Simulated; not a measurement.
Runs of the program on LuSb. It takes space group Fm-3m (No. 225, cubic). The conventional cell has a = 6.079 Å, b = 6.079 Å, c = 6.079 Å, α = 90.00°, β = 90.00°, γ = 90.00°. Lu (site symmetry m-3m) is surrounded by 6 Sb at 3.04 Å. Around Sb (site symmetry m-3m) lie 6 Lu at 3.04 Å. The cell is a database's computed one.

| task | level | cell | k mesh | smearing | atoms under strain | q mesh | points for each segment of the path | gap on the mesh (eV) | pressure (GPa) | relaxed volume (Å³/atom) |
| --- | --- | --- | --- | --- | --- | --- | --- | --- | --- | --- |
| elastic constants | LDA | as given | 6 × 6 × 6 | fermi-dirac 0.05 eV | relaxed | - | - | none | -4.6 | - |
| relaxation of cell and atoms | revPBE+D3(BJ) | relaxed | 8 × 8 × 8 | fermi-dirac 0.05 eV | - | - | - | none | 0.0 | (a) |
| relaxation of cell and atoms | BLYP+D3(BJ) | relaxed | 8 × 8 × 8 | fermi-dirac 0.05 eV | - | - | - | - | 0.0 | (b) |
| relaxation of cell and atoms | revPBE+D4 | relaxed | 8 × 8 × 8 | fermi-dirac 0.05 eV | - | - | - | none | 0.0 | 27.50 |
| single point | PBE | as given | 8 × 8 × 8 | gaussian 0.029 eV | - | - | - | none | 0.5 | - |
| phonons | LDA | as given | 6 × 6 × 6 | fermi-dirac 0.05 eV | - | 2 × 2 × 2 | 8 | none | - | - |
| single point | PBE | as given | 8 × 8 × 8 | gaussian 0.03 eV | - | - | - | none | 0.5 | - |
| relaxation of cell and atoms | BLYP+D4 | relaxed | 8 × 8 × 8 | fermi-dirac 0.05 eV | - | - | - | - | 0.0 | 27.93 |
| relaxation of cell and atoms | RPBE+D4 | relaxed | 8 × 8 × 8 | fermi-dirac 0.05 eV | - | - | - | - | 0.0 | 27.41 |

Alike in all rows: potentials or basis built-in PAW; no spin polarisation; cutoff (eV) 420.

Question: Fill in the values left out.

Answer: (a) 26.86; (b) 27.00.

Caveats: the PAW data sets come from PBE, with cores solved anew for the run's functional, which leaves a small shift of forces and pressure (some runs); the plane-wave basis is chosen anew once the cell has moved, so the energies of steps on either side of that aren't comparable (some runs); pairwise dispersion overbinds metals, which lowers pressure and volume (some runs); the cell is more than 3 GPa from zero pressure, which shifts response properties (some runs); elastic constants of metals need much finer meshes, so these are rough (some runs); some levels weren't fully converged (some runs).

A k mesh can miss the band edges, and the runs leave out spin-orbit coupling on Lu, Sb.

A gap of «none» marks a metal or a gap under the smearing width.

Cost: 9 timed runs behind this needed 0.92 to 22 s of wall time each (median 4 s), on 2 threads of Intel Xeon Platinum 8488C (Sapphire Rapids). Of these: PBE single point (2 runs, 2 atoms), 0.92 to 1.1 s each; BLYP+D4 cell relaxation (2 atoms), 3.4 s; revPBE+D4 cell relaxation (2 atoms), 4 s; BLYP+D3(BJ) cell relaxation (2 atoms), 4 s; LDA elastic-constant run (2 atoms), 5.6 s; LDA phonon run, 22 s. Launch command: `dft run input.yaml --threads 2 --pin off --max-ram 5632MiB --backend cpu --events-out ev --progress --plain --runs-dir out`. The times give a sense of scale, and aren't a controlled comparison. The hosts were shared, and the program was a development build.
